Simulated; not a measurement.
A run of the program is set up as follows.

input.yaml

```yaml
crystal:
  lattice:
    - [2.7836650458, 0.0, 0.0]
    - [-1.3918325229, 2.4107246453, 0.0]
    - [0.0, 0.0, 4.628893]
  atoms:
    - { symbol: Pd, position: [0.3333333333, 0.6666666667, 0.25] }
    - { symbol: Pd, position: [0.6666666667, 0.3333333333, 0.75] }
kpoints:
  mp_grid: { grid: [11, 11, 6] }
  band_path:
    path:
      - [0.0, 0.0, 0.0]
      - [0.5, 0.0, 0.0]
      - [0.3333333333, 0.3333333333, 0.0]
      - [0.0, 0.0, 0.0]
      - [0.0, 0.0, 0.5]
      - [0.5, 0.0, 0.5]
      - [0.3333333333, 0.3333333333, 0.5]
      - [0.0, 0.0, 0.5]
    npoints: 10
scf:
  occupations: { method: fermi_dirac, width: 0.05 }
hamiltonian:
  xc: r2scan
  pseudopotentials: { kind: all_electron, lapw: { basis_error: 0.001 } }
output:
  forces: true
  stress: true
  eigenvalues: true
```

Potentials or basis: all-electron LAPW, scalar-relativistic.

Command:

```console
$ dft run input.yaml --threads 1 --pin off --max-ram 3072MiB --backend cpu --events-out ev --progress --plain --runs-dir out
```

Question: Estimate the band gap along the path.

Answer: None (metal or under the smearing width).

Question: Estimate the pressure.

Answer: -5.6 GPa.

Stress tensor (GPa, compression positive):
```
-5.91  0.00  0.00
 0.00 -5.91  0.00
 0.00  0.00 -4.95
```

Time and hardware: the r2SCAN band structure behind this (2 atoms in its input) needed 58 s of wall time on one thread of Arm Neoverse N1, with a peak memory of 0.46 GiB. The host was shared, and the program was a development build.
